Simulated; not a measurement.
## YS: do energies and stresses tell the same story?

The calculation used DFT r2SCAN, scalar-relativistic, plane waves, PAW.

Cutoff 500 eV; k points 14×14×14 on the computed 2-atom cell (Γ-centred); Gaussian smearing, width 0.10 eV; no spin polarisation.

Relaxed cell: Fm-3m, a = 5.526 Å, b = 5.526 Å, c = 5.526 Å, α = 90.00°, β = 90.00°, γ = 90.00°, 2 atoms in the primitive cell. Whether it is the stable form of this composition wasn't checked.

Energies at zero smearing and pressures from the stress tensor, at volumes with shape and atoms relaxed:
```csv
V (Å³/atom),E − E(first) (meV/atom),P (GPa)
18.564,0.00,16.73
19.197,-55.44,11.49
19.830,-91.76,7.03
20.463,-111.80,3.23
21.095,-117.98,0.00
21.728,-112.35,-2.76
22.361,-96.64,-5.11
23.205,-62.58,-7.71
```

Q: Check P = −dE/dV between neighbouring volumes, and get the bulk modulus from the pressures alone.

A: With 1 eV/Å³ = 160.2 GPa:
```
middle V (Å³/atom)  −ΔE/ΔV (GPa) mean P (GPa)
            18.880        14.036        14.114
            19.513         9.195         9.263
            20.146         5.074         5.134
            20.779         1.564         1.616
            21.412        -1.427        -1.381
            22.045        -3.976        -3.936
            22.783        -6.466        -6.410
```

The two differ by 0.08 GPa at most. The mean of two end pressures misses the average over a step by about ΔV² P″/12, up to 0.07 GPa here; with that taken off 0.01 GPa remains. Around V = 21.095 Å³/atom, the two neighbours give B = −V ΔP/ΔV = 21.095 × 5.99 / 1.266 = 99.9 GPa, against B0 = 99.4 GPa from the Birch–Murnaghan fit of the energies.

Spin polarisation was left out, and a magnetic state may lie lower.

Wall times with 2 atoms in the input, where recorded: r2SCAN single point (8 runs), 6.2 to 29 s each on one thread of Arm Neoverse V2; r2SCAN cell relaxation, 38 s on one thread of Arm Neoverse V1. Launch command: `dft run input.yaml --threads 1 --pin off --max-ram 2560MiB --backend cpu --events-out ev --progress --plain --runs-dir out`. This isn't a like-for-like benchmark. The hosts were shared with other jobs. The program was a development build.
